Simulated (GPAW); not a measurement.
HgS:

```
Hg S
1.0
     0.00000    2.92585    2.92585
     2.92585    0.00000    2.92585
     2.92585    2.92585    0.00000
Hg S
1 1
Direct
  0.00000 0.00000 0.00000
  0.75000 0.75000 0.75000
```

Measurements of this composition are mostly on another form, of space group No. 152.

Program: GPAW 26.7.0. Alike in all runs: task band structure; cell as given; cutoff (eV) 600; smearing fermi-dirac 0.05 eV.

Q: Order these runs on this cell by their pressure, lowest first.
A. level BLYP; potentials or basis PAW data sets generated in the run's folder for this functional, pw; spin off; k mesh 8 × 8 × 8; band points 80; eigensolver davidson
B. level r2SCAN; potentials or basis GPAW PAW data sets (gpaw-data 1.2.1), pw; spin SOC, no magnetisation; k mesh 6 × 6 × 6; band points 60; spin axis theta (degrees) 54.7; spin axis phi (degrees) 45
C. level LDA; potentials or basis the program's PAW data sets (release 1.2.1) made for this functional, pw; spin off; k mesh 8 × 8 × 8; band points 100
D. level revPBE; potentials or basis the program's PAW data sets (release 1.2.1) made for this functional, pw; spin off; k mesh 8 × 8 × 8; band points 80
E. level PBEsol; potentials or basis PAW data sets generated in the run's folder for this functional, pw; spin off; k mesh 8 × 8 × 8; band points 80

A: C (-0.9 GPa), E (1.4 GPa), B (3.3 GPa), D (6.5 GPa), A (8.7 GPa).

Caveats: spin-orbit coupling was added after a scalar SCF, so levels and gaps hold it while energy, forces, pressure and moments don't (some runs); the PAW data sets were made with another functional, which shifts forces and pressure a little (some runs).

Runs at the PBE level aren't shown here.

Wall time of the runs with 2 atoms in the input: revPBE band structure, 53 s; PBEsol band structure, 59 s; LDA band structure, 61 s; BLYP band structure, 63 s; r2SCAN band structure, 1.9 min. They ran on one thread of Arm Neoverse V1. This isn't a like-for-like benchmark. The hosts were shared with other jobs, which can slow a run.
